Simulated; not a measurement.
Li2O:

```xyz
3
Lattice="0.0000 2.3269 2.3269 2.3269 0.0000 2.3269 2.3269 2.3269 0.0000" Properties=species:S:1:pos:R:3 pbc="T T T"
O     0.0000    0.0000    0.0000
Li    1.1634    1.1634    1.1634
Li    3.4903    3.4903    3.4903
```

The cell comes from a database or a generator and needn't be the stable form of this composition.

```yaml
Program: an electronic-structure code
Task: relaxation of cell and atoms
Functional: PBE0
Potentials_or_basis: built-in PAW
Cutoff: "420 eV (not typed: the program's choice for these potentials)"
k_mesh: 6 × 6 × 6
Occupations: fermi-dirac, width 0.05 eV
Spin: no spin polarisation
```

At the start: volume 8.40 Å³/atom.

**Question.** How do energy, volume and symmetry change on relaxing?

**Answer.** It ends after 7 steps and the volume is 7.94 Å³/atom (-5.4 %); space group Fm-3m (No. 225, to 0.05 Å).

The path:
```csv
step,energy change (eV),largest force (eV/Å),volume (Å³)
1,0.0000,0.0000,25.20
2,-0.0119,0.0000,24.73
3,-0.0220,0.0000,23.82
4,-0.0219,0.0000,23.88
5,-0.0201,0.0000,23.88
6,-0.0202,0.0000,23.83
7,-0.0198,0.0000,23.83
```

Final structure:
```yaml
crystal:
  lattice:
    - [0.00000, 2.28399, 2.28399]
    - [2.28399, 0.00000, 2.28399]
    - [2.28399, 2.28399, 0.00000]
  atoms:
    - { symbol: O, position: [0.00000, 0.00000, 0.00000] }
    - { symbol: Li, position: [0.25000, 0.25000, 0.25000] }
    - { symbol: Li, position: [0.75000, 0.75000, 0.75000] }
```

Caveat: the plane-wave basis is chosen anew once the cell has moved, so the energies of steps on either side of that aren't comparable; the pressure holds a Pulay correction of +0.4 GPa for the finite cutoff; the PAW data sets come from PBE, with cores solved anew for the run's functional, which leaves a small shift of forces and pressure.

Timing: the PBE0 cell relaxation behind this (3 atoms in its input) took 50 s on 2 threads of AMD EPYC 7R13 (Zen 3), with a peak memory of 0.73 GiB. Launch command: `dft run input.yaml --threads 2 --pin off --max-ram 5632MiB --backend cpu --events-out ev --progress --plain --runs-dir out`. The host was shared, so the time is rough. The program was a development build.
